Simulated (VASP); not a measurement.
# ZnO (zincite) (P6_3mc) in VASP: further runs

The runs below take ZnO (zincite) through single point, with PBE.

Everything below comes from runs of VASP 6.6.1. Logs are shortened: lines on timing, memory, paths and dates and some standing lists are left out, and cuts for length are marked.

## 1. Starting point

It takes space group P6_3mc (No. 186, hexagonal). The conventional cell has a = 3.249 Å, b = 3.249 Å, c = 5.206 Å, α = 90.00°, β = 90.00°, γ = 120.00°. Zn (site symmetry 3m) is surrounded by 4 O at 1.97 to 1.98 Å. O (site symmetry 3m) is surrounded by 4 Zn at 1.97 to 1.98 Å.

## 2. Single point, PBE, spin-orbit coupling, no magnetisation

The input, INCAR:

```
ALGO = Normal
EDIFF = 1E-7
ENCUT = 500
GGA = PE
GGA_COMPAT = False
ISIF = 2
ISMEAR = 0
LASPH = True
LCHARG = False
LORBIT = 11
LREAL = False
LSORBIT = True
LWAVE = False
MAGMOM = 0 0 0 0 0 0 0 0 0 0 0 0
NBANDS = 52
NELM = 100
PREC = Accurate
SIGMA = 0.02
```

The input, KPOINTS:

```
k-points
0
Gamma
  3 3 2
```

The input, POSCAR:

```
ZnO
1.0
    3.2493080000      0.0000000000      0.0000000000
   -1.6246540000      2.8139832727      0.0000000000
    0.0000000000      0.0000000000      5.2057090000
Zn O
2 2
Direct
    0.6666666667      0.3333333333      0.0000000000
    0.3333333333      0.6666666667      0.5000000000
    0.3333333333      0.6666666667      0.8790100000
    0.6666666667      0.3333333333      0.3790100000
```

Potentials or basis: VASP PAW PBE potentials, release 64 (Zn, O).

On the command line:

```sh
$ cat potpaw_PBE.64/Zn/POTCAR potpaw_PBE.64/O/POTCAR > POTCAR
$ mpirun -np 1 vasp_ncl > vasp.out
```

OUTCAR:

```text
EDIFF = 1E-7
   ENCUT = 500
   GGA = PE
   ISIF = 2
   ISMEAR = 0
   LASPH = True
   LORBIT = 11
   LREAL = False
   LSORBIT = True
   NELM = 100
   PREC = Accurate

 Found      6 irreducible k-points:

 Following reciprocal coordinates:
            Coordinates               Weight
  0.000000  0.000000  0.000000      1.000000
  0.333333 -0.000000  0.000000      6.000000
  0.333333  0.333333  0.000000      2.000000
  0.000000  0.000000  0.500000      1.000000
  0.333333 -0.000000  0.500000      6.000000
  0.333333  0.333333  0.500000      2.000000
   k-points           NKPTS =      6   k-points in BZ     NKDIM =      6   number of bands    NBANDS=     52
   number of dos      NEDOS =    301   number of ions     NIONS =      4
   total plane-waves  NPLWV =  23040
   dimension x,y,z NGX =    24 NGY =   24 NGZ =   40
   dimension x,y,z NGXF=    48 NGYF=   48 NGZF=   80
   ions per type =               2   2
   NGX,Y,Z   is equivalent  to a cutoff of  12.28, 12.28, 12.77 a.u.
   NGXF,Y,Z  is equivalent  to a cutoff of  24.56, 24.56, 25.55 a.u.
 SYSTEM =  unknown system
   PREC   = accura    normal or accurate (medium, high low for compatibility)
   ISTART =      0    job   : 0-new  1-cont  2-samecut
   ICHARG =      2    charge: 1-file 2-atom 10-const
   ISPIN  =      1    spin polarized calculation?
   LNONCOLLINEAR =      T non collinear calculations
   LSORBIT =      T    spin-orbit coupling
   LASPH  =      T    aspherical Exc in radial PAW
   ENCUT  =  500.0 eV  36.75 Ry    6.06 a.u.   5.92  5.92  9.49*2*pi/ulx,y,z
   NELM   =    100;   NELMIN=  2; NELMDL= -5     # of ELM steps
   EDIFF  = 0.1E-06   stopping-criterion for ELM
   LREAL  =      F    real-space projection
   EDIFFG = 0.1E-05   stopping-criterion for IOM
   NSW    =      0    number of steps for IOM
   IBRION =     -1    ionic relax: 0-MD 1-quasi-New 2-CG
   NFREE  =      0    steps in history (QN), initial steepest desc. (CG)
   ISIF   =      2    stress and relaxation
   ISYM   =      2    0-nonsym 1-usesym 2-fastsym
   POTIM  = 0.5000    time-step for ionic-motion
   TEBEG  =    0.0;   TEEND  =   0.0 temperature during run
   PSTRESS=    0.0 pullay stress
   NELECT =      36.0000    total number of electrons
   NUPDOWN=      -1.0000    fix difference up-down
   EMIN   =  10.00;   EMAX   =-10.00  energy-range for DOS
   EFERMI =   0.00;   METHOD = LEGACY
   ISMEAR =     0;   SIGMA  =   0.02  broadening in eV -4-tet -1-fermi 0-gaus
   EFERMI_NEDOS =   21; number of points for ismear=-14 and -15
   IALGO  =     38    algorithm
   IMIX   =      4    mixing-type and parameters
     AMIX     =   0.40;   BMIX     =  1.00
     AMIX_MAG =   1.60;   BMIX_MAG =  1.00
  volume/ion in A,a.u.               =      11.90        80.30
  Fermi-wavevector in a.u.,A,eV,Ry     =   1.491574  2.818667 30.270160  2.224794
  Thomas-Fermi vector in A             =   2.604212
   LORBIT       =     11    0 simple, 1 ext, 2 COOP (PROOUT), +10 PAW based schemes
   GGA     = PE    functional components
   LHFCALC =     F    Hartree Fock is set to
   AEXX    =    0.0000 exact exchange contribution
   IVDW    =     0    specifies the selected vdW correction
   LEPSILON=     F    determine dielectric tensor
   LRPA    =     F    only Hartree local field effects (RPA)
 Gauss-broadening in eV      SIGMA  =   0.02
  energy-cutoff  :      500.00
  volume of cell :       47.60
 maximum number of plane-waves:      2448
 NGX is ok and might be reduce to    24
   NGX = 11   NGY = 11   NGZ = 19

 number of electron      36.0000017 magnetization       0.0000000      0.0000000      0.0000000

 number of electron      36.0000017 magnetization      -0.0000000      0.0000000     -0.0000000

 number of electron      36.0000017 magnetization      -0.0000000     -0.0000000     -0.0000000

 number of electron      36.0000017 magnetization      -0.0000000      0.0000000      0.0000000

 Free energy of the ion-electron system (eV)
  ---------------------------------------------------
  ext. energy  EPLUGINS =         0.00000000
  ---------------------------------------------------
  free energy    TOTEN  =       -17.70674629 eV

  energy without entropy =      -17.70674629  energy(sigma->0) =      -17.70674629

 E-fermi :   1.4593     XC(G=0): -10.8959

 val. band max:        1.2719895240   @ k =   0.0000   0.0000   0.0000
 cond. band min:       2.0156235890   @ k =   0.0000   0.0000   0.0000
 fundamental gap:      0.7436340651
 Fermi energy:         1.4593075601

 k-point     1 :       0.0000    0.0000    0.0000
  band No.  band energies     occupation
      1     -16.8327      1.00000
      2     -16.8327      1.00000
      3     -16.0967      1.00000
      4     -16.0967      1.00000
      5      -4.5366      1.00000
      6      -4.5366      1.00000
[... 295 lines left out ...]
     47      10.0631      0.00000
     48      10.0631      0.00000
 [bands above 48 left out]

------------------------ aborting loop because EDIFF is reached ----------------------------------------

  FORCE on cell =-STRESS in cart. coord.  units (eV):
  Direction    XX          YY          ZZ          XY          YZ          ZX
  --------------------------------------------------------------------------------------
  -------------------------------------------------------------------------------------
  Total        1.7631402      1.7631402      1.9185318      0.0000000      0.0000000      0.0000000
  in kB       59.3478728     59.3478728     64.5784040      0.0000000      0.0000000      0.0000000
  external PRESSURE =      61.0913832 kB  Pullay stress =       0.0000000 kB

 VOLUME and BASIS-vectors are now :
 -----------------------------------------------------------------------------
  energy-cutoff  :      500.00
  volume of cell :       47.60
      direct lattice vectors                 reciprocal lattice vectors
     3.249308000  0.000000000  0.000000000     0.307757836  0.177684070  0.000000000
    -1.624654000  2.813983273  0.000000000     0.000000000  0.355368139  0.000000000
     0.000000000  0.000000000  5.205709000     0.000000000  0.000000000  0.192096792

 POSITION                                       TOTAL-FORCE (eV/Angst)
 -----------------------------------------------------------------------------------
      1.62465      0.93799      0.00000        -0.000000     -0.000000     -0.055759
     -0.00000      1.87599      2.60285        -0.000000      0.000000     -0.055759
     -0.00000      1.87599      4.57587         0.000000     -0.000000      0.055759
      1.62465      0.93799      1.97302        -0.000000      0.000000      0.055759
 -----------------------------------------------------------------------------------
    total drift:                                0.000000     -0.000000     -0.000329

  FREE ENERGIE OF THE ION-ELECTRON SYSTEM (eV)
  ---------------------------------------------------
  free  energy   TOTEN  =       -17.7067462909 eV

  energy  without entropy=      -17.7067462909  energy(sigma->0) =      -17.70674629

 Spin-Orbit-Coupling matrix elements

 Ion:    1  E_soc:     -0.0077057
 l=   1
     0.0000000    -0.0003550    -0.0003619
    -0.0003550     0.0000000    -0.0003550
    -0.0003619    -0.0003550     0.0000000
 l=   2
     0.0000000    -0.0001824     0.0000000    -0.0001824    -0.0007511
    -0.0001824     0.0000000    -0.0005611    -0.0001779    -0.0001824
     0.0000000    -0.0005611     0.0000000    -0.0005611     0.0000000
    -0.0001824    -0.0001779    -0.0005611     0.0000000    -0.0001824
    -0.0007511    -0.0001824     0.0000000    -0.0001824     0.0000000
 l=   3
     0.0000000     0.0000000     0.0000000     0.0000000     0.0000000     0.0000000     0.0000000
     0.0000000     0.0000000     0.0000000     0.0000000     0.0000000     0.0000000     0.0000000
     0.0000000     0.0000000     0.0000000     0.0000000     0.0000000     0.0000000     0.0000000
     0.0000000     0.0000000     0.0000000     0.0000000     0.0000000     0.0000000     0.0000000
     0.0000000     0.0000000     0.0000000     0.0000000     0.0000000     0.0000000     0.0000000
     0.0000000     0.0000000     0.0000000     0.0000000     0.0000000     0.0000000     0.0000000
     0.0000000     0.0000000     0.0000000     0.0000000     0.0000000     0.0000000     0.0000000

 Ion:    2  E_soc:     -0.0077057
 l=   1
     0.0000000    -0.0003550    -0.0003619
    -0.0003550     0.0000000    -0.0003550
    -0.0003619    -0.0003550     0.0000000
 l=   2
     0.0000000    -0.0001824     0.0000000    -0.0001824    -0.0007511
    -0.0001824     0.0000000    -0.0005611    -0.0001779    -0.0001824
     0.0000000    -0.0005611     0.0000000    -0.0005611     0.0000000
    -0.0001824    -0.0001779    -0.0005611     0.0000000    -0.0001824
    -0.0007511    -0.0001824     0.0000000    -0.0001824     0.0000000
 l=   3
     0.0000000     0.0000000     0.0000000     0.0000000     0.0000000     0.0000000     0.0000000
     0.0000000     0.0000000     0.0000000     0.0000000     0.0000000     0.0000000     0.0000000
     0.0000000     0.0000000     0.0000000     0.0000000     0.0000000     0.0000000     0.0000000
     0.0000000     0.0000000     0.0000000     0.0000000     0.0000000     0.0000000     0.0000000
     0.0000000     0.0000000     0.0000000     0.0000000     0.0000000     0.0000000     0.0000000
     0.0000000     0.0000000     0.0000000     0.0000000     0.0000000     0.0000000     0.0000000
     0.0000000     0.0000000     0.0000000     0.0000000     0.0000000     0.0000000     0.0000000
[... 21 lines left out ...]
 Ion:    4  E_soc:     -0.0002395
 l=   1
     0.0000000    -0.0000398    -0.0000401
    -0.0000398     0.0000000    -0.0000398
    -0.0000401    -0.0000398     0.0000000
 l=   2
     0.0000000     0.0000000     0.0000000     0.0000000     0.0000000
     0.0000000     0.0000000     0.0000000     0.0000000     0.0000000
     0.0000000     0.0000000     0.0000000     0.0000000     0.0000000
     0.0000000     0.0000000     0.0000000     0.0000000     0.0000000
     0.0000000     0.0000000     0.0000000     0.0000000     0.0000000
 l=   3
     0.0000000     0.0000000     0.0000000     0.0000000     0.0000000     0.0000000     0.0000000
     0.0000000     0.0000000     0.0000000     0.0000000     0.0000000     0.0000000     0.0000000
     0.0000000     0.0000000     0.0000000     0.0000000     0.0000000     0.0000000     0.0000000
     0.0000000     0.0000000     0.0000000     0.0000000     0.0000000     0.0000000     0.0000000
     0.0000000     0.0000000     0.0000000     0.0000000     0.0000000     0.0000000     0.0000000
     0.0000000     0.0000000     0.0000000     0.0000000     0.0000000     0.0000000     0.0000000
     0.0000000     0.0000000     0.0000000     0.0000000     0.0000000     0.0000000     0.0000000

 total charge

# of ion       s       p       d       tot
------------------------------------------
    1        0.451   0.490   9.907  10.849
    2        0.451   0.490   9.907  10.849
    3        1.546   3.471   0.000   5.017
    4        1.546   3.471   0.000   5.017
--------------------------------------------------
tot          3.995   7.922  19.815  31.731

 magnetization (x)

# of ion       s       p       d       tot
------------------------------------------
    1        0.000   0.000   0.000   0.000
    2        0.000  -0.000   0.000  -0.000
    3       -0.000   0.000   0.000  -0.000
    4       -0.000  -0.000   0.000  -0.000
--------------------------------------------------
tot          0.000  -0.000   0.000  -0.000

 magnetization (y)

# of ion       s       p       d       tot
------------------------------------------
    1        0.000   0.000   0.000   0.000
    2        0.000   0.000   0.000   0.000
    3        0.000   0.000   0.000   0.000
    4        0.000   0.000   0.000   0.000
--------------------------------------------------
tot          0.000   0.000   0.000   0.000

 magnetization (z)

# of ion       s       p       d       tot
------------------------------------------
    1       -0.000  -0.000   0.000  -0.000
    2       -0.000  -0.000   0.000  -0.000
    3        0.000   0.000   0.000   0.000
    4        0.000   0.000   0.000   0.000
--------------------------------------------------
tot         -0.000   0.000   0.000  -0.000
```

Run time: 23 s. Hardware: 1 thread of Intel Xeon 6975P-C (Granite Rapids), shared host; peak memory 0.23 GiB.

The run converged, but some of its settings lie outside the range that counts as converged, so its numbers aren't taken as properties of the crystal.

Results:

```yaml
Free_energy: -17.7067 eV
Pressure: 6.1 GPa
Largest_force: 0.056 eV/Å
Valence_electrons_inside_the_program's_atomic_spheres: Zn 10.85; O 5.02
```

Caveat: the k mesh is coarse (spacing up to 0.74 Å⁻¹), so the values aren't converged.

## 3. Single point, PBE, spin-orbit coupling, no magnetisation

Changes to INCAR since step 2:

```diff
@@ -2,3 +2,3 @@
 EDIFF = 1E-7
-ENCUT = 500
+ENCUT = 400
 GGA = PE
```

The input, KPOINTS:

```
k-points
0
Gamma
  4 4 2
```

POSCAR is that of step 2.

Potentials or basis: VASP PAW PBE potentials, release 64 (Zn, O).

On the command line:

```sh
$ cat potpaw_PBE.64/Zn/POTCAR potpaw_PBE.64/O/POTCAR > POTCAR
$ mpirun -np 1 vasp_ncl > vasp.out
```

Wall time 28 s (1 thread of Intel Xeon 6975P-C (Granite Rapids), shared host); peak memory 0.22 GiB.

The run converged, but some of its settings lie outside the range that counts as converged, so its numbers aren't taken as properties of the crystal.

Results:

```
Free energy                                           : -17.8311 eV
Largest force                                         : 0.071 eV/Å
Valence electrons inside the program's atomic spheres : Zn 10.85; O 5.05
```

Caveat: the k mesh is coarse (spacing up to 0.60 Å⁻¹), so the values aren't converged; the cutoff is under 1.25 times the usual one of these potentials, so pressure, stress and relaxed cells hold a basis-set (Pulay) error.

## 4. Single point, PBE, spin-orbit coupling, no magnetisation

Changes to INCAR since step 3:

```diff
@@ -2,3 +2,3 @@
 EDIFF = 1E-7
-ENCUT = 400
+ENCUT = 250
 GGA = PE
```

The input, KPOINTS:

```
k-points
0
Gamma
  5 5 3
```

POSCAR is that of step 3.

On the command line:

```sh
$ cat potpaw_PBE.64/Zn/POTCAR potpaw_PBE.64/O/POTCAR > POTCAR
$ mpirun -np 1 vasp_ncl > vasp.out
```

Wall time 21 s (1 thread of Intel Xeon 6975P-C (Granite Rapids), shared host); peak memory 0.16 GiB.

The run converged, but a check on its numbers failed (symmetry, net force, bounds or a known fault of this set-up), so they aren't taken as properties of the crystal.

Caveat: the k mesh is coarse (spacing up to 0.45 Å⁻¹), so the values aren't converged; the cutoff lies under the usual one of these potentials, so the numbers hold a large basis-set error; the pressure on the cell as given is tens of GPa.

## 5. Single point, PBE, spin-orbit coupling, no magnetisation

Changes to INCAR since step 4:

```diff
@@ -2,3 +2,3 @@
 EDIFF = 1E-7
-ENCUT = 250
+ENCUT = 300
 GGA = PE
```

KPOINTS is that of step 4.

POSCAR is that of step 4.

On the command line:

```sh
$ cat potpaw_PBE.64/Zn/POTCAR potpaw_PBE.64/O/POTCAR > POTCAR
$ mpirun -np 1 vasp_ncl > vasp.out
```

Run time: 26 s. Hardware: 1 thread of Intel Xeon 6975P-C (Granite Rapids), shared host; peak memory 0.16 GiB.

The run converged, but a check on its numbers failed (symmetry, net force, bounds or a known fault of this set-up), so they aren't taken as properties of the crystal.

Caveat: the k mesh is coarse (spacing up to 0.45 Å⁻¹), so the values aren't converged; the cutoff lies under the usual one of these potentials, so the numbers hold a large basis-set error.

## 6. Single point, PBE, spin-orbit coupling, no magnetisation

Changes to INCAR since step 5:

```diff
@@ -2,3 +2,3 @@
 EDIFF = 1E-7
-ENCUT = 300
+ENCUT = 600
 GGA = PE
```

The input, KPOINTS:

```
k-points
0
Gamma
  4 4 2
```

POSCAR is that of step 5.

Potentials or basis: VASP PAW PBE potentials, release 64 (Zn, O).

On the command line:

```sh
$ cat potpaw_PBE.64/Zn/POTCAR potpaw_PBE.64/O/POTCAR > POTCAR
$ mpirun -np 1 vasp_ncl > vasp.out
```

Run time: 60 s. Hardware: 1 thread of Intel Xeon 6975P-C (Granite Rapids), shared host; peak memory 0.31 GiB.

These settings aren't checked as converged: the numbers below hold their error.

Results:

```
Free energy                                           : -17.8052 eV
Pressure                                              : 5.8 GPa
Largest force                                         : 0.071 eV/Å
Valence electrons inside the program's atomic spheres : Zn 10.85; O 5.01
```

Caveat: the k mesh is coarse (spacing up to 0.60 Å⁻¹), so the values aren't converged.
